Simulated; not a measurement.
Structures of SrZn2N2: which is lowest?

Plane-wave DFT with scalar-relativistic PAW potentials, cutoff 420 eV, Γ-centred meshes chosen by cell and gap, Gaussian smearing with energies taken to zero width. Every cell was relaxed (cell and atoms) in a run of its own, within the symmetry of its start. Functional: PBEsol.

Relaxed structures (starts from databases or built by putting these elements on another compound's sites):
A. I4/mcm, 10 atoms in the computed cell, a = 6.523 Å, c = 7.198 Å; sites (symmetry × multiplicity) Sr 422 × 4, Zn m.2m × 8, N m.2m × 8; start: database
B. P-3m1, 5 atoms in the computed cell, a = 3.505 Å, c = 6.187 Å; sites (symmetry × multiplicity) Sr -3m. × 1, Zn 3m. × 2, N 3m. × 2; start: built

Q: Rank them by energy. Could pressure change the order?

A:
```csv
structure,group,E − E(lowest) (meV/atom),V (Å³/atom),gap on mesh (eV)
B,P-3m1,0.0,13.17,0.60
A,I4/mcm,168,15.31,0.48
```

B is lowest, 168 meV/atom under A. The lowest is also the densest of these, so pressure wouldn't bring one of the others in at first order. Other structures may lie lower than all of these, and vibrations aren't counted.

Cost: of two timed runs behind this (PBEsol cell relaxation; inputs of 5 to 10 atoms), the shorter took 16 s of wall time and the longer 2.6 min, on 1 to 2 threads of AMD EPYC 9R45 (Zen 5) or Arm Neoverse V1. The hosts were shared, so the times are rough. The program was a development build.
